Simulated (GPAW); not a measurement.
CdSe: equation of state with PBEsol+D3

Crystal: CdSe.

```xyz
2
Lattice="0.0000 3.0703 3.0703 3.0703 0.0000 3.0703 3.0703 3.0703 0.0000" Properties=species:S:1:pos:R:3 pbc="T T T"
Cd    0.0000    0.0000    0.0000
Se    1.5351    1.5351    1.5351
```

Measurements of this composition are mostly on another form, of space group No. 186.

```json
{
 "Program": "GPAW 26.7.0",
 "Task": "equation of state",
 "Functional": "PBEsol",
 "Dispersion": "D3",
 "Potentials or basis": "PAW data sets generated in the run's folder for this functional",
 "Cutoff": "600 eV",
 "Basis": "pw",
 "k mesh": "6 × 6 × 6",
 "Occupations": "fermi-dirac, width 0.05 eV",
 "Spin": "no spin polarisation",
 "Maxiter": "150",
 "Eos scales": "[0.94, 0.96, 0.98, 1.0, 1.02, 1.04, 1.06]"
}
```

```json
{
 "Equilibrium volume": "27.14 Å³/atom (rough: see the caveat)",
 "Bulk modulus": "58 GPa (rough)"
}
```

Energy against volume, from the lowest point:
| volume (Å³/atom) | energy (meV/atom) |
| --- | --- |
| 27.206 | 0.00 |
| 27.784 | 2.62 |
| 28.363 | 9.12 |
| 28.942 | 19.06 |
| 29.521 | 32.02 |
| 30.100 | 47.63 |
| 30.679 | 65.63 |

It took 74 s on 1 thread of Arm Neoverse V1 (shared host), peak memory 0.27 GiB.

Caveat: the minimum lies near or beyond the end of the volumes run.
